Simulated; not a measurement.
TiAu under changes of volume

One of the cells (17.588 Å³/atom); the others are scaled copies at fixed shape and fractional positions:

```
Au Ti
1.0
     2.98648    0.00000    0.00000
    -1.49324    2.58636    0.00000
     0.00000    0.00000    4.55402
Au Ti
1 1
Cartesian
  0.0000 1.7242 2.2770
  0.0000 0.0000 0.0000
```

Measurements of this composition are mostly on another form, of space group No. 51.

```yaml
Program: an electronic-structure code
Functional: LDA
Potentials_or_basis: built-in PAW
Cutoff: "420 eV (not typed: the program's choice for these potentials)"
k_mesh: 10 × 10 × 6
Occupations: fermi-dirac, width 0.05 eV
Spin: no spin polarisation
```

```csv
volume (Å³/atom),energy over the lowest point (meV/atom),pressure (GPa)
16.533,0.00,-3.6
16.884,11.40,-6.5
17.236,28.84,-9.1
17.588,51.56,-11.4
17.940,78.89,-13.3
18.291,?,?
18.643,145.16,-16.6
```

Task: What does the run at 18.291 Å³/atom give?

Result: Energy over the lowest point 110.26 meV/atom; pressure -15.1 GPa.

Worked out: A Birch-Murnaghan fit of order 3 (a polynomial in V^(-2/3)) to the other rows has its minimum at 16.14 Å³/atom, just outside them, with B0 = V·E''(V) = 164 GPa and B' = 4.9 at fixed shape and positions, which overstates the stiffness. It gives 110.21 meV/atom at 18.291 Å³/atom, against the run's 110.26, and -dE/dV = -15.1 GPa, against -15.1.

Energies are extrapolated to zero smearing.

Caveats: the PAW data sets come from PBE, with cores solved anew for the run's functional, which leaves a small shift of forces and pressure.

Cost: 7 timed runs behind this (LDA single point; inputs of 2 atoms) took 3.1 to 4.3 s of wall time each (median 3.2 s), on 2 threads of Intel Xeon at 2.5 GHz (Skylake/Cascade Lake). Launch command: `dft run input.yaml --threads 2 --pin off --max-ram 5632MiB --backend cpu --events-out ev --progress --plain --runs-dir out`. The hosts were shared, so the times are rough. The program was a development build.
